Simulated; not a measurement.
The cell comes from COD entry 1538816, which wasn't checked; take it as a given geometry. It differs from other determinations.

SnIr: DFT, PBE, all-electron LAPW, scalar-relativistic.

```yaml
crystal:
  lattice:
    - [3.9799995206, 0.0, 0.0]
    - [-1.9899997603, 3.4467806919, 0.0]
    - [0.0, 0.0, 5.63]
  atoms:
    - { symbol: Sn, position: [0.3333333333, 0.6666666667, 0.25] }
    - { symbol: Sn, position: [0.6666666667, 0.3333333333, 0.75] }
    - { symbol: Ir, position: [0.0, 0.0, 0.0] }
    - { symbol: Ir, position: [0.0, 0.0, 0.5] }
kpoints:
  mp_grid: { grid: [11, 11, 7] }
  band_path:
    path:
      - [0.0, 0.0, 0.0]
      - [0.5, 0.0, 0.0]
      - [0.3333333333, 0.3333333333, 0.0]
      - [0.0, 0.0, 0.0]
      - [0.0, 0.0, 0.5]
      - [0.5, 0.0, 0.5]
      - [0.3333333333, 0.3333333333, 0.5]
      - [0.0, 0.0, 0.5]
      - [0.5, 0.0, 0.5]
    npoints: 8
scf:
  occupations: { method: fermi_dirac, width: 0.05 }
hamiltonian:
  xc: pbe
  pseudopotentials: { kind: all_electron, lapw: { basis_error: 0.001 } }
output:
  forces: true
  stress: true
  eigenvalues: true
  fatbands: true
  populations: true
  dos: { projected: true, de: 0.2, e_range: [-14, 8] }
```

Output:

```
Sn: projections on atomic orbitals take those of the free atom 1s2 2s2 2p6 3s2 3p6 3d10 4s2 4p6 4d10 5s2 5p2, of charge +0.00 (hamiltonian.pseudopotentials.projection_atoms)
Ir: projections on atomic orbitals take those of the free atom 1s2 2s2 2p6 3s2 3p6 3d10 4s2 4p6 4d10 4f14 5s2 5p6 5d7 6s2, of charge +0.00 (hamiltonian.pseudopotentials.projection_atoms)
LAPW: plane waves up to 8.649 Å⁻¹, error target 1.0e-3 eV per atom; small_component_spin mean_spin; Sn in spheres of 1.341 Å, 22 of its electrons in bands, Dirac shells []; Ir in spheres of 1.353 Å, 41 of its electrons in bands, Dirac shells []
Engine: dft
Pseudopotentials: kind: all_electron
Pseudopotential: Sn, LAPW, valence charge 22, Koelling and Harmon's equation, gaussian nucleus
Pseudopotential: Ir, LAPW, valence charge 41, Koelling and Harmon's equation, gaussian nucleus
Functional definition: PBE
  parameter kappa = 0.804
  parameter beta = 0.06672455060314922
  exchange = pbe_x(kappa = kappa, mu = beta*pi^2/3)
  correlation = pbe_c(beta = beta)
Crystal: 4 atoms, lattice volume = 77.233 Å³
Basis set: ecut = 285.02190890182004 eV, 915 PW (Γ), exchange–correlation at level 2
Bands: 76, of which v1, the nominal top of the filled ones, is band 63 counted from 1 (62 counted from 0)
Symmetry: 24 space group operations
Space group: P63/mmc (ITA 194), of the structure as read, at distance tolerance 4.3e-5 Å
k-points: 64 of 847
Non-local potential: Sn, projectors of the file, none
Non-local potential: Ir, projectors of the file, none
Initial density: superposition of atomic densities (chi_scale 0.1, normalization cell, long waves kept (reshape's long-wave potential 0.00 eV rms))
Initial wavefunctions: plane waves of lowest kinetic energy (no species holds an atomic orbital)
Functional: x = pbe(κ = 0.804, μ = 0.2195149727645171), c = pbe(β = 0.06672455060314922)
iter 1 solved again at ethr=2.30e-3 eV; its pass at ethr=1.00e-1 eV (dr2=2.90e0 eV) is discarded
SCF iter   1: F=—  HF=-1306232.636711 eV  |F-HF|=—  |Δ(HF+E_count)|=         —  Δρ=4.08e-2  dr2=2.90e0  ethr=2.30e-3  ⟨swp⟩=2.0  Hψ=30854  notcnv=0
preconditioner: auto → LDOS  [metal: Δε(μ)=0.056 eV  Ē_g=18.183 eV  σ=0.050 eV  W_gap=0.26  n_scr=34 (ndim 8)  ℏωp=28.7 eV  f_vac=0.037  D(μ)=1.31/eV (n_scr^D=2)  β→1.0]
SCF iter   2: F=—  HF=-1306232.292605 eV  |F-HF|=—  |Δ(HF+E_count)|=   3.44e-1  Δρ=2.73e-2  dr2=1.19e0  ethr=2.30e-3  ⟨swp⟩=3.0  Hψ=15220  notcnv=0
iter 3 solved again at ethr=2.19e-5 eV; its pass at ethr=9.44e-4 eV (dr2=2.76e-2 eV) is discarded
SCF iter   3: F=—  HF=-1306231.621398 eV  |F-HF|=—  |Δ(HF+E_count)|=   6.71e-1  Δρ=4.14e-3  dr2=2.77e-2  ethr=2.19e-5  ⟨swp⟩=2.0  Hψ=24109  notcnv=0
SCF iter   4: F=—  HF=-1306231.606402 eV  |F-HF|=—  |Δ(HF+E_count)|=         —  Δρ=8.01e-4  dr2=3.24e-4  ethr=2.19e-5  ⟨swp⟩=2.0  Hψ=13909  notcnv=0
the basis was enlarged: its passes take 711.9 KiB over the memory plan, 1 of 1 planned eigensolver slots
SCF iter   5: F=—  HF=-1306231.604274 eV  |F-HF|=—  |Δ(HF+E_count)|=   2.13e-3  Δρ=3.97e-4  dr2=6.17e-5  ethr=2.57e-7  ⟨swp⟩=2.3  Hψ=13929  notcnv=0
SCF iter   6: F=—  HF=-1306231.604332 eV  |F-HF|=—  |Δ(HF+E_count)|=   5.75e-5  Δρ=9.61e-5  dr2=3.45e-6  ethr=4.90e-8  ⟨swp⟩=3.0  Hψ=14227  notcnv=0
SCF iter   7: F=—  HF=-1306231.604332 eV  |F-HF|=—  |Δ(HF+E_count)|=   7.39e-7  Δρ=2.87e-5  dr2=3.12e-7  ethr=2.74e-9  ⟨swp⟩=3.0  Hψ=14341  notcnv=0
SCF iter   8: F=-1306231.604333 eV  HF=-1306231.604333 eV  |F-HF|=1.02e-8  |Δ(HF+E_count)|=   4.95e-7  Δρ=3.97e-6  dr2=5.57e-9  ethr=2.48e-10  ⟨swp⟩=3.0  Hψ=14709  notcnv=0
SCF 1 converged in 8 iterations: F = -1306231.604333 eV  dr2 = 5.57e-9
NSCF: frozen V_eff on 65 k-points
SCF converged after 8 iterations
Free energy (F): -1306231.604333 eV
Harris-Foulkes:  -1306231.604333 eV  (|F-HF|=1.02e-8)
Internal energy: -1306231.591301 eV  (E = F + TS)
E sigma→0 (E₀):  -1306231.597817 eV
Entropy (-TS):   -0.013032 eV (-3.258 meV/atom)
Fermi energy:    20.822862 eV
--- Per-component energies (eV) ---
  E_band       = -7610.488704
  E_kinetic    = 1451221.823619
  E_xc         = -27951.139013
  E_electrostatic = -2729502.275908  (all electrons and nuclei)
  E_smearing   = -0.013032  (= −TS)
  E_closure    = 0.000000  (closes the sum)
  E_atoms      = -1306204.707112  (free atoms, spherical and without spin; not in F)
  Σ components = -1306231.604333   (vs F -1306231.604333, Δ=0.00e0)
  Basis errors (estimates in eV, not in F): energy 3.5e-4 per atom: plane waves 3.0e-4 (1.7e-4 summed), levels above the bands 9.4e-101, relativity 7.3e-8, radial functions 4.3e-5, core shells 4.4e-7; eigenvalues (radial functions only) 1.6e-6; not estimated: angular momenta, meshes, grids; target (lapw.basis_error) 1.0e-3; muffin-tin radii Sn 1.341 Å, Ir 1.353 Å
--- Forces (eV/Å), atoms counted from 1 ---
  atom   1  Sn     0.00000000    -0.00000000     0.00000000
  atom   2  Sn     0.00000000     0.00000000    -0.00000000
  atom   3  Ir     0.00000000     0.00000000    -0.00000000
  atom   4  Ir    -0.00000000     0.00000000     0.00000000
  max |Σ_I F_I| component: 4.63e-18 eV/Å
--- Stress (GPa, compression-positive) ---
        5.306599      -0.000000       0.000000
        0.000000       5.306599      -0.000000
        0.000000      -0.000000       4.773485
  P = ⅓ Tr σ = 5.1289 GPa (51.289 kbar)
--- Band table (eV; the first three rows and the last of 64) ---
  k-point 0: bands = ["-263.2544", "-263.2544", "-263.2544", "-263.2544", "-263.2483", "-263.2483", "-263.2030", "-263.2030", "-263.2030", "-263.2030", "-108.2049", "-108.2049", "-70.5659", "-70.5524", "-64.0188", "-64.0182", "-63.9865", "-63.9865", "-63.9863", "-63.9863", "-34.9503", "-34.9476", "-34.9195", "-34.9195", "-34.9178", "-34.9178", "-34.9011", "-34.9011", "-34.8894", "-34.8894", "-34.8888", "-34.8888", "-34.8758", "-34.8742", "-27.7220", "-27.4808", "-27.4808", "-27.4517", "-27.4517", "-27.4262", "-0.3472", "-0.3472", "-0.2839", "-0.2839", "-0.2710", "-0.2683", "-0.2561", "-0.2561", "-0.2453", "-0.2453", "9.7743", "14.4905", "14.9483", "16.6130", "16.6130", "16.6277", "18.0707", "18.0707", "18.9097", "18.9097", "20.3331", "20.3331", "23.4914", "23.6907", "23.6907", "25.7030", "25.9586", "27.9932", "27.9932", "28.3408", "28.3408", "28.9244", "30.6284", "31.1124", "31.1124", "31.6697"]
  k-point 1: bands = ["-263.2544", "-263.2544", "-263.2544", "-263.2544", "-263.2483", "-263.2483", "-263.2030", "-263.2030", "-263.2030", "-263.2030", "-108.2049", "-108.2049", "-70.5652", "-70.5530", "-64.0188", "-64.0182", "-63.9865", "-63.9865", "-63.9863", "-63.9863", "-34.9501", "-34.9477", "-34.9194", "-34.9194", "-34.9179", "-34.9179", "-34.9011", "-34.9011", "-34.8894", "-34.8894", "-34.8888", "-34.8888", "-34.8758", "-34.8743", "-27.7076", "-27.4794", "-27.4794", "-27.4532", "-27.4532", "-27.4411", "-0.3426", "-0.3426", "-0.2833", "-0.2833", "-0.2707", "-0.2682", "-0.2571", "-0.2571", "-0.2496", "-0.2496", "9.8887", "13.5065", "15.9788", "16.7027", "16.7027", "16.7567", "18.1407", "18.1407", "18.7694", "18.7694", "20.0930", "20.0930", "23.0689", "24.0467", "24.0467", "25.3745", "25.9831", "27.8624", "27.8624", "28.4607", "28.4607", "29.1866", "30.5671", "30.7533", "30.8675", "30.8675"]
  k-point 2: bands = ["-263.2544", "-263.2544", "-263.2544", "-263.2544", "-263.2483", "-263.2483", "-263.2030", "-263.2030", "-263.2030", "-263.2030", "-108.2049", "-108.2049", "-70.5634", "-70.5549", "-64.0187", "-64.0183", "-63.9865", "-63.9865", "-63.9863", "-63.9863", "-34.9497", "-34.9481", "-34.9191", "-34.9191", "-34.9181", "-34.9181", "-34.9011", "-34.9011", "-34.8893", "-34.8893", "-34.8889", "-34.8889", "-34.8755", "-34.8745", "-27.6671", "-27.4827", "-27.4754", "-27.4754", "-27.4572", "-27.4572", "-0.3296", "-0.3296", "-0.2834", "-0.2834", "-0.2699", "-0.2682", "-0.2599", "-0.2599", "-0.2599", "-0.2599", "10.2272", "12.4420", "16.9642", "16.9642", "17.0804", "17.1099", "18.3459", "18.3459", "18.3883", "18.3883", "19.5994", "19.5994", "22.3627", "24.1667", "24.8695", "24.8695", "26.5442", "27.4502", "27.4502", "28.7825", "28.7825", "29.0705", "30.0304", "30.3240", "30.3240", "30.4468"]
  k-point 63: bands = ["-263.2544", "-263.2544", "-263.2544", "-263.2544", "-263.2483", "-263.2483", "-263.2030", "-263.2030", "-263.2030", "-263.2030", "-108.2049", "-108.2049", "-70.5606", "-70.5575", "-64.0186", "-64.0186", "-63.9865", "-63.9865", "-63.9864", "-63.9864", "-34.9492", "-34.9486", "-34.9188", "-34.9188", "-34.9185", "-34.9185", "-34.9011", "-34.9011", "-34.8892", "-34.8892", "-34.8890", "-34.8890", "-34.8752", "-34.8748", "-27.6074", "-27.5419", "-27.4747", "-27.4735", "-27.4679", "-27.4668", "-0.3192", "-0.3146", "-0.3125", "-0.2893", "-0.2592", "-0.2542", "-0.2479", "-0.2449", "-0.2292", "-0.2290", "13.2216", "13.2401", "15.8813", "16.2469", "16.5453", "17.1359", "17.8449", "17.8492", "18.7494", "18.9976", "19.0624", "19.2761", "20.5950", "20.9001", "21.2945", "21.7636", "27.3066", "27.3972", "28.7369", "29.1492", "29.5961", "30.3945", "31.4992", "31.8182", "32.6512", "32.7409"]
--- Löwdin populations: 4 sites ---
  site symbol       q [e]
     0     Sn     49.9690
     1     Sn     49.9690
     2     Ir     76.8932
     3     Ir     76.8932
  spilling = 0.001085 (of n_electrons = 254.000000)
```

populations.tsv:

```
# site	symbol	l	j	q
# orbitals = lowdin
# n_electrons = 254.000000
# spilling = 0.001085
# projection_atom_Sn: 1s2 2s2 2p6 3s2 3p6 3d10 4s2 4p6 4d10 5s2 5p2
# projection_atom_Ir: 1s2 2s2 2p6 3s2 3p6 3d10 4s2 4p6 4d10 4f14 5s2 5p6 5d7 6s2
0	Sn	0_1S	-	1.999999
0	Sn	0_2S	-	1.999965
0	Sn	0_3S	-	1.999465
0	Sn	0_4S	-	1.992207
0	Sn	0_5S	-	1.437907
0	Sn	1_2P	-	6.000000
0	Sn	1_3P	-	5.999960
0	Sn	1_4P	-	5.995183
0	Sn	1_5P	-	2.552145
0	Sn	2_3D	-	9.999999
0	Sn	2_4D	-	9.992162
1	Sn	0_1S	-	1.999999
1	Sn	0_2S	-	1.999965
1	Sn	0_3S	-	1.999465
1	Sn	0_4S	-	1.992207
1	Sn	0_5S	-	1.437907
1	Sn	1_2P	-	6.000000
1	Sn	1_3P	-	5.999960
1	Sn	1_4P	-	5.995183
1	Sn	1_5P	-	2.552145
1	Sn	2_3D	-	9.999999
1	Sn	2_4D	-	9.992162
2	Ir	0_1S	-	1.999999
2	Ir	0_2S	-	1.999977
2	Ir	0_3S	-	1.999709
2	Ir	0_4S	-	1.997145
2	Ir	0_5S	-	1.962503
2	Ir	0_6S	-	0.729024
2	Ir	1_2P	-	6.000000
2	Ir	1_3P	-	5.999998
2	Ir	1_4P	-	5.999873
2	Ir	1_5P	-	5.986488
2	Ir	2_3D	-	10.000000
2	Ir	2_4D	-	9.999971
2	Ir	2_5D	-	8.218589
2	Ir	3_4F	-	13.999943
3	Ir	0_1S	-	1.999999
3	Ir	0_2S	-	1.999977
3	Ir	0_3S	-	1.999709
3	Ir	0_4S	-	1.997145
3	Ir	0_5S	-	1.962503
3	Ir	0_6S	-	0.729024
3	Ir	1_2P	-	6.000000
3	Ir	1_3P	-	5.999998
3	Ir	1_4P	-	5.999873
3	Ir	1_5P	-	5.986488
3	Ir	2_3D	-	10.000000
3	Ir	2_4D	-	9.999971
3	Ir	2_5D	-	8.218589
3	Ir	3_4F	-	13.999943
```

Time and hardware: the run behind this (4 atoms in its input) needed 2.8 min (wall time) on one thread (processor not recorded). The program was a development build.
